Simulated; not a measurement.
ZnIn₂Te₄, a database entry at a rescaled volume

```
In Zn Te
1.0
     0.00000    6.09077    0.00000
     6.09077    0.00000    0.00000
     3.04539    3.04539   -6.08878
In Zn Te
2 1 4
Direct
  0.50000 0.50000 0.00000
  0.75000 0.25000 0.50000
  0.00000 0.00000 0.00000
  0.37500 0.37500 0.75000
  0.62500 0.12500 0.25000
  0.87500 0.87500 0.75000
  0.12500 0.62500 0.25000
```

Single point with r2SCAN, no spin polarisation. Cutoff 500 eV, PAW datasets, 5×5×5 Γ-centred k mesh, cold filling (width 0.1173 eV).

Q: What is the formation energy?

A: -0.35 eV an atom against the elements' usual phases (free molecules for gases, crystals otherwise, with no correction for O₂ or N₂), so it is bound against them; other compounds may still compete. Relaxing would lower it.

Q: What is the band gap?

A: The gap is 1.76 eV, direct at the points sampled. A semilocal functional usually gives too small a gap.

Q: Which orbitals make up the band edges?

A: Within 0.7 eV of the edges, the states project mainly on Te p (93 %) below the gap and on Te p (26 %), In s (26 %) and In p (14 %) above it.

Q: Is the cell too large or too small?

A: The pressure is 7.7 GPa (compression positive), so with the atoms held at these fractions the cell would first expand; the forces are large, so a full relaxation may end otherwise.

Origin: a database entry at a rescaled volume. Caveats: no spin-orbit coupling, which can shift this gap by tenths of an eV; atoms or cell far from equilibrium.

Cost: the run behind this (7 atoms in its input) took 4.1 min of wall time on one thread (processor not recorded). The program was a development build.
